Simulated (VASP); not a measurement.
A VASP 6.6.1 single-point calculation on Na$_{2}$PdC$_{2}$

INCAR

```
ISIF = 2
NSW = 0
LREAL = .FALSE.
NELM = 120
NELECT = 32.02
GGA = PE
PREC = Accurate
SIGMA = 0.02
LASPH = .TRUE.
NBANDS = 24
ENCUT = 520
LWAVE = .FALSE.
LCHARG = .FALSE.
EDIFF = 1E-7
IBRION = -1
ISMEAR = -1
```

KPOINTS

```
KPOINTS created by Atomic Simulation Environment
0
Gamma
6 6 6
0 0 0
```

POSCAR

```
Na Pd C
 1.0000000000000000
     4.3417900889075653    0.0000000000288676    0.0000000000000000
    -2.1708950444787827    3.7601005148790141    0.0000000000000000
     0.0000000000000000    0.0000000000000000    5.1401929618000004
 Na  Pd  C
   2   1   2
Cartesian
 -0.0000000000166666  2.5067336765956321  3.6781777343664084
  2.1708950444454498  1.2533668383122498  1.4620152274335925
  0.0000000000000000  0.0000000000000000  0.0000000000000000
 -0.0000000000000000 -0.0000000000000000  3.1942692198019387
  0.0000000000000000  0.0000000000000000  1.9459237419980624
```

The recommended PBE PAW datasets give the neutral cell 32 valence electrons.

Command

```
mpirun -np 1 vasp_std
```

**Question.** How does this run end, and what does it give?

**Answer.** It converged. Results: pressure 6.7 GPa; largest force 0.74 eV/Å.

OSZICAR

```
N       E                     dE             d eps       ncg     rms          rms(c)
DAV:   1     0.284025279836E+03    0.28403E+03   -0.15589E+04  1632   0.143E+03
DAV:   2    -0.631321092498E+01   -0.29034E+03   -0.26878E+03  1688   0.401E+02
DAV:   3    -0.292477257362E+02   -0.22935E+02   -0.22389E+02  2096   0.112E+02
DAV:   4    -0.299861555226E+02   -0.73843E+00   -0.73750E+00  1840   0.213E+01
DAV:   5    -0.300075140100E+02   -0.21358E-01   -0.21357E-01  2128   0.335E+00    0.144E+01
DAV:   6    -0.264256350348E+02    0.35819E+01   -0.69110E+00  2016   0.206E+01    0.572E+00
DAV:   7    -0.260410296169E+02    0.38461E+00   -0.25972E+00  1872   0.119E+01    0.402E+00
DAV:   8    -0.259844841026E+02    0.56546E-01   -0.13354E-01  1976   0.318E+00    0.181E+00
DAV:   9    -0.259779567291E+02    0.65274E-02   -0.45004E-02  1808   0.144E+00    0.253E-01
DAV:  10    -0.259788299978E+02   -0.87327E-03   -0.17371E-03  2000   0.372E-01    0.145E-01
DAV:  11    -0.259792770528E+02   -0.44706E-03   -0.78654E-04  1712   0.200E-01    0.389E-02
DAV:  12    -0.259792889660E+02   -0.11913E-04   -0.48350E-05  2024   0.524E-02    0.148E-02
DAV:  13    -0.259793010650E+02   -0.12099E-04   -0.16485E-05  1704   0.253E-02    0.346E-03
DAV:  14    -0.259793012092E+02   -0.14422E-06   -0.52338E-07  2088   0.667E-03    0.213E-03
DAV:  15    -0.259793012911E+02   -0.81893E-07   -0.29624E-07  1464   0.403E-03
   1 F= -.25979301E+02 E0= -.25979137E+02  d E =-.329419E-03
```

The cell is charged and sits in a uniform background.

On sound settings PBE gives a gap of 0.74 eV on its mesh and a pressure of 6.5 GPa for the intended cell.

Cost: the VASP run behind this (5 atoms in its input) needed 51 s (wall time) on one MPI rank of Intel Xeon Platinum 8488C. The host was shared with other jobs.
